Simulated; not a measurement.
## CoGe: the effect of fixed moment

The system is CoGe.

```
Ge Co
1.0
     4.57947    0.00000    0.00000
     0.00000    4.57947    0.00000
     0.00000    0.00000    4.57947
Ge Co
4 4
Direct
  0.16019 0.33981 0.66019
  0.33981 0.66019 0.16019
  0.66019 0.16019 0.33981
  0.83981 0.83981 0.83981
  0.86317 0.63683 0.36317
  0.63683 0.36317 0.86317
  0.36317 0.86317 0.63683
  0.13683 0.13683 0.13683
```

The cell is a database's computed one.

Alike in all runs:

```yaml
Program: an electronic-structure code
Task: single point
Functional: PBEsol
Potentials_or_basis: built-in PAW
Cutoff: "420 eV (not typed: the program's choice for these potentials)"
k_mesh: 5 × 5 × 5
Occupations: fermi-dirac, width 0.05 eV
```

**Question.** One run gave: energy over the lowest run 2508.2 meV/atom; pressure 57.1 GPa; largest force 1.30 eV/Å. Which fixed moment did it use?
A. 2
B. 16
C. 10
D. 12
E. 0

**Answer.** B.

```csv
fixed moment,spin,starting moments,energy over the lowest run (meV/atom),pressure (GPa),largest force (eV/Å)
0,"collinear spin, program default start",-,0.0,-1.2,0.03
2,"collinear spin, ferromagnetic start","[0.0, 0.0, 0.0, 0.0, 0.5, 0.5, 0.5, 0.5] μB",41.0,0.9,0.01
4,"collinear spin, ferromagnetic start","[0.0, 0.0, 0.0, 0.0, 1.0, 1.0, 1.0, 1.0] μB",116.7,5.1,0.06
6,"collinear spin, ferromagnetic start","[0.0, 0.0, 0.0, 0.0, 1.5, 1.5, 1.5, 1.5] μB",283.2,11.7,0.31
8,"collinear spin, ferromagnetic start","[0.0, 0.0, 0.0, 0.0, 2.0, 2.0, 2.0, 2.0] μB",521.7,19.3,0.55
10,"collinear spin, ferromagnetic start","[0.0, 0.0, 0.0, 0.0, 2.5, 2.5, 2.5, 2.5] μB",856.1,28.1,0.67
12,"collinear spin, ferromagnetic start","[0.0, 0.0, 0.0, 0.0, 3.0, 3.0, 3.0, 3.0] μB",1301.9,36.9,0.79
16,"collinear spin, ferromagnetic start","[0.0, 0.0, 0.0, 0.0, 4.0, 4.0, 4.0, 4.0] μB",2508.2,57.1,1.30
```

Caveats: the total moment is fixed, so each spin has its own Fermi level; the PAW data sets come from PBE, with cores solved anew for the run's functional, which leaves a small shift of forces and pressure; the thresholds are loose for stress; the pressure on the cell as given is tens of GPa (some runs); forces of over 1 eV/Å show positions far from the minimum, so gaps and moduli don't describe the material at rest (some runs).

Timing: 8 timed runs behind this (PBEsol single point; inputs of 8 atoms) took 3.9 to 7.9 s of wall time each (median 5.3 s), on 4 threads of Arm Neoverse V2. Launch command: `dft run input.yaml --threads 4 --pin off --max-ram 11264MiB --backend cpu --events-out ev --progress --plain --runs-dir out`. The hosts were shared, and the program was a development build.
